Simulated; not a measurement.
**CaBe$_{2}$Ge$_{2}$: settings compared**

The input file (plane waves):

```yaml
crystal:
  lattice:
    - [4.010458, 0.0, 0.0]
    - [0.0, 4.010458, 0.0]
    - [0.0, 0.0, 9.896454]
  atoms:
    - { symbol: Ge, position: [0.25, 0.25, 0.368] }
    - { symbol: Ge, position: [0.75, 0.75, 0.632] }
    - { symbol: Ca, position: [0.25, 0.25, 0.749] }
    - { symbol: Ca, position: [0.75, 0.75, 0.251] }
    - { symbol: Be, position: [0.25, 0.25, 0.108] }
    - { symbol: Be, position: [0.75, 0.75, 0.892] }
    - { symbol: Ge, position: [0.75, 0.25, 0.0] }
    - { symbol: Ge, position: [0.25, 0.75, 0.0] }
    - { symbol: Be, position: [0.75, 0.25, 0.5] }
    - { symbol: Be, position: [0.25, 0.75, 0.5] }
  symmetry: { tolerance: 0.0003 }
kpoints:
  mp_grid: { grid: [5, 5, 2], shift: [0, 0, 0] }
magnetization:
  spin_polarized: false
scf:
  occupations: { method: fermi_dirac }
hamiltonian:
  pseudopotentials: { kind: paw }
  xc: pbe
basis:
  ecutwfc: 420
output:
  forces: true
  stress: true
  eigenvalues: true
```

Launch command:

```bash
dft run input.yaml --threads 1 --pin off --max-ram 2560MiB --backend cpu --events-out ev --progress --plain --runs-dir out
```

Origin of the cell: a database entry, scaled a little.

The smearing width isn't typed, so it takes its default of 0.1 eV.

Output of this run (shortened):

```
Pseudopotentials: kind: paw
Pseudopotential: Ge, paw, valence charge 14, recommended cutoff 420 eV (normal), Ge.paw
Pseudopotential: Ca, paw, valence charge 10, recommended cutoff 420 eV (normal), Ca.paw
Pseudopotential: Be, paw, valence charge 2, recommended cutoff 420 eV (normal), Be.paw
Functional definition: PBE
  exchange = pbe_x(kappa = kappa, mu = beta*pi^2/3)
  correlation = pbe_c(beta = beta)
Crystal: 10 atoms, lattice volume = 159.172 Å³
Basis set: ecut = 420 eV, 3097 PW (Γ), exchange–correlation on 54×54×144 points (8 copies of the dense FFT grid, shifted against one another)
Bands: 52, of which v1, the nominal top of the filled ones, is band 42 counted from 1 (41 counted from 0)
Symmetry: 16 space group operations
Space group: P4/nmm (ITA 129), of the structure as read, at distance tolerance 1.6e-3 Å
[… 7 lines left out …]
Initial density: superposition of atomic densities (neutral atoms: chi_scale 0, normalization atom), corrected by the library's trained network
Functional: x = pbe(κ = 0.804, μ = 0.219515), c = pbe(β = 0.066725)
SCF iter   1: F=—  HF=-21186.762612 eV  Δρ=1.37e-3  dr2=8.31e-3
SCF iter   2: F=—  HF=-21186.763135 eV  Δρ=8.80e-4  dr2=3.47e-3
SCF iter   3: F=—  HF=-21186.762838 eV  Δρ=1.66e-4  dr2=3.80e-4
SCF iter   4: F=—  HF=-21186.762802 eV  Δρ=9.87e-5  dr2=1.05e-4
SCF iter   5: F=—  HF=-21186.762793 eV  Δρ=5.88e-5  dr2=1.44e-5
SCF iter   6: F=—  HF=-21186.762742 eV  Δρ=1.69e-5  dr2=8.42e-7
SCF iter   7: F=-21186.762742 eV  HF=-21186.762742 eV  Δρ=3.36e-6  dr2=2.69e-8
SCF 1 converged in 7 iterations: F = -21186.762742 eV  dr2 = 2.69e-8
SCF converged after 7 iterations
Free energy (F): -21186.762742 eV
Harris-Foulkes:  -21186.762742 eV  (|F-HF|=8.70e-9)
Internal energy: -21186.691969 eV  (E = F + TS)
E sigma→0 (E₀):  -21186.727356 eV
Entropy (-TS):   -0.070773 eV (-7.077 meV/atom)
Fermi energy:    9.598528 eV
--- Per-component energies (eV) ---
  E_band       = -718.565545
  E_kinetic    = 1087.272422
  E_local      = -11234.238961  (includes V_loc(G=0)·N_el)
  E_nonlocal   = 1818.677908
  E_hartree    = 4841.712401
  E_xc         = -658.594015
  E_vxc        = -688.012647  (∫ρ·V_xc dr)
  E_paw        = -10033.576654  (= ΣΔE_a)
  E_vpaw       = -1385.691759  (= ΣTr[D̂ρ^β])
  E_aug_tail   = 0.001227  (compensation charges beyond the density's cutoff)
  E_ewald      = -7007.946298
  E_smearing   = -0.070773  (= −TS)
  Σ components = -21186.762742   (vs F -21186.762742, Δ=0.00e0)
--- Forces (eV/Å), atoms counted from 1 ---
  atom   1  Ge     0.000000     0.000000    -0.379716
  atom   2  Ge     0.000000     0.000000     0.379716
  atom   3  Ca     0.000000     0.000000    -0.065762
[… 2 lines left out …]
  atom   6  Be     0.000000     0.000000    -1.993492
  atom   7  Ge     0.000000     0.000000     0.000000
  atom   8  Ge     0.000000     0.000000     0.000000
  atom   9  Be     0.000000     0.000000    -0.000000
  atom  10  Be     0.000000     0.000000    -0.000000
  max |Σ_I F_I| component: 2.78e-17 eV/Å
--- Stress (GPa, compression-positive) ---
        3.251015       0.000000       0.000000
        0.000000       3.251015       0.000000
        0.000000       0.000000       0.738920
  P = ⅓ Tr σ = 2.4137 GPa (24.137 kbar)
```

The same input was run again with these changes:

1. `kpoints.mp_grid.grid` [5, 5, 2] → [8, 8, 3]; `scf.occupations.method` fermi_dirac → tetrahedron_uncorrected; `scf.mixing.algorithm` default → broyden; `scf.mixing.beta` default → 0.9
2. `accuracy` default → low; `scf.mixing.preconditioner` default → none; `crystal.symmetry` { tolerance: 0.0003 } → { detect: false }
3. `total_charge` default → 1
4. `accuracy` default → low

```json
{"run": "base", "end": "converged", "SCF iterations": "7", "P (GPa)": "2.41", "max force component (eV/Å)": "1.993", "moment (μB)": "–", "ΔE(σ→0) (meV/atom)": "0"}
{"run": "1", "end": "converged", "SCF iterations": "8", "P (GPa)": "2.33", "max force component (eV/Å)": "2.163", "moment (μB)": "–", "ΔE(σ→0) (meV/atom)": "12.80"}
{"run": "2", "end": "converged", "SCF iterations": "9", "P (GPa)": "2.41", "max force component (eV/Å)": "1.993", "moment (μB)": "–", "ΔE(σ→0) (meV/atom)": "0.00"}
{"run": "3", "end": "converged", "SCF iterations": "10", "P (GPa)": "–", "max force component (eV/Å)": "2.011", "moment (μB)": "–", "ΔE(σ→0) (meV/atom)": "–"}
{"run": "4", "end": "converged", "SCF iterations": "7", "P (GPa)": "2.41", "max force component (eV/Å)": "1.993", "moment (μB)": "–", "ΔE(σ→0) (meV/atom)": "0.00"}
```

Energies are compared only where functional, datasets, charge and starting cell are the same.

Caveats of the base run: the k mesh is coarse if the cell is a metal.

Run 3: charged cell with a uniform background, whose pressure depends on convention; no moments, though an odd count or open d shells may carry them.

The base run ran for 7.3 s on 1 thread of Arm Neoverse V2, on a shared host, peak memory 0.41 GiB, from the program's own first density.
